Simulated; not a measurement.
A calculation with the program of CsI (native input, structure typed inline):

Contents of input.yaml:

```yaml
crystal:
  lattice:
    - [4.23934875, 0.0, 0.0]
    - [0.0, 4.23934875, 0.0]
    - [0.0, 0.0, 4.23934875]
  atoms:
    - { symbol: Cs, position: [0.0, 0.0, 0.0] }
    - { symbol: I, position: [0.5, 0.5, 0.5] }
hamiltonian:
  xc: { exchange: pbe, correlation: none }
  pseudopotentials: { kind: paw }
kpoints:
  mp_grid: { grid: [6, 6, 6] }
scf:
  occupations: { method: fixed }
output:
  eigenvalues: true
dielectric:
  method: response
```

Potentials or basis: built-in PAW.

Run with:

```console
$ dft run input.yaml --threads 2 --pin off --max-ram 5120MiB --backend cpu --events-out ev --progress --plain --runs-dir out
```

The cell isn't the ideal one: volume scaled by 0.8.

Q: Write the same calculation in another form: ASE script, structure from a CIF.

A: As run:

The input run.py:

```python
import json

import ase.io
import numpy as np

import dft as az

atoms = ase.io.read("CsI.cif")
atoms.info.pop("occupancy", None)

calculation = (
    az.Crystal.from_ase(atoms)
    .calculation()
    .kpoints(6, 6, 6)
    .functional(exchange="pbe", correlation="none")
    .pseudopotentials(kind="paw")
    .occupations(method="fixed")
    .dielectric(method="response")
    .band_table(publish=True)
)
outcome = calculation.run(threads=2, events_out="events.jsonl")

report = outcome.report
for line in open("events.jsonl"):
    event = json.loads(line)
    if event["event"] == "scf_iter":
        d = event["data"]
        print(f"SCF {d['iter']:3d}  HF = {d['harris_foulkes_ev']:.6f} eV  dr2 = {d['dr2_ev']:.2e} eV")
    elif event["event"] in ("relax_step", "md_step"):
        d = event["data"]
        print(f"{event['event']} {d['step']:3d}  E = {d['lagrangian_ev']:.6f} eV")
np.set_printoptions(precision=5, suppress=True, linewidth=110)
print("converged:", report["converged"], "after", report["n_iterations"], "iterations")
print(f"free energy {report['free_energy_ev']:.6f} eV, Fermi level {report['fermi_energy_ev']:.4f} eV")
for key in ("band_edges_ev", "magnetization_mub", "site_moments_mub", "site_moments_nc_mub", "forces_ev_ang",
                "stress_gpa"):
    if report.get(key) is not None:
        print(key, np.array(report[key]), sep="\n")
```

The input CsI.cif:

```cif
data_CsI
_cell_length_a 4.23934875
_cell_length_b 4.23934875
_cell_length_c 4.23934875
_cell_angle_alpha 90.00000000
_cell_angle_beta 90.00000000
_cell_angle_gamma 90.00000000
_space_group_name_H-M_alt 'Pm-3m'
_space_group_name_Hall '-P 4 2 3'
_space_group_IT_number 221
loop_
_space_group_symop_operation_xyz
'x,y,z'
'-x,-y,-z'
'-y,x,z'
'y,-x,-z'
'-x,-y,z'
'x,y,-z'
'y,-x,z'
'-y,x,-z'
'x,-y,-z'
'-x,y,z'
'-y,-x,-z'
'y,x,z'
'-x,y,-z'
'x,-y,z'
'y,x,-z'
'-y,-x,z'
'z,x,y'
'-z,-x,-y'
'z,-y,x'
'-z,y,-x'
'z,-x,-y'
'-z,x,y'
'z,y,-x'
'-z,-y,x'
'-z,x,-y'
'z,-x,y'
'-z,-y,-x'
'z,y,x'
'-z,-x,y'
'z,x,-y'
'-z,y,x'
'z,-y,-x'
'y,z,x'
'-y,-z,-x'
'x,z,-y'
'-x,-z,y'
'-y,z,-x'
'y,-z,x'
'-x,z,y'
'x,-z,-y'
'-y,-z,x'
'y,z,-x'
'-x,-z,-y'
'x,z,y'
'y,-z,-x'
'-y,z,x'
'x,-z,y'
'-x,z,-y'
loop_
_atom_site_label
_atom_site_type_symbol
_atom_site_symmetry_multiplicity
_atom_site_Wyckoff_symbol
_atom_site_fract_x
_atom_site_fract_y
_atom_site_fract_z
_atom_site_occupancy
Cs1 Cs 1 a 0.0000000000 0.0000000000 0.0000000000 1
I1 I 1 b 0.5000000000 0.5000000000 0.5000000000 1
```

Potentials or basis: built-in PAW.

Run with:

```console
$ python run.py
```

Both were run:

|  | native input, structure typed inline | ASE script, structure from a CIF |
| --- | --- | --- |
| Band gap on the k mesh | 3.86 eV, direct | 3.86 eV, direct |
| Electronic dielectric tensor (diagonal) | 3.90 | 3.90 |
| Born charges (mean of the diagonal) | Cs +1.30; I -1.30 e | Cs +1.30; I -1.30 e |

Keys that steer only the numerical path or the files written may differ.

Caveat: spin-orbit coupling is left out, which moves the levels of the heavy elements.

Run times: of two timed runs behind this (inputs of 2 atoms), the shorter took 17 s of wall time and the longer 18 s, on 2 threads of Arm Neoverse V1. The hosts were shared, and the program was a development build.
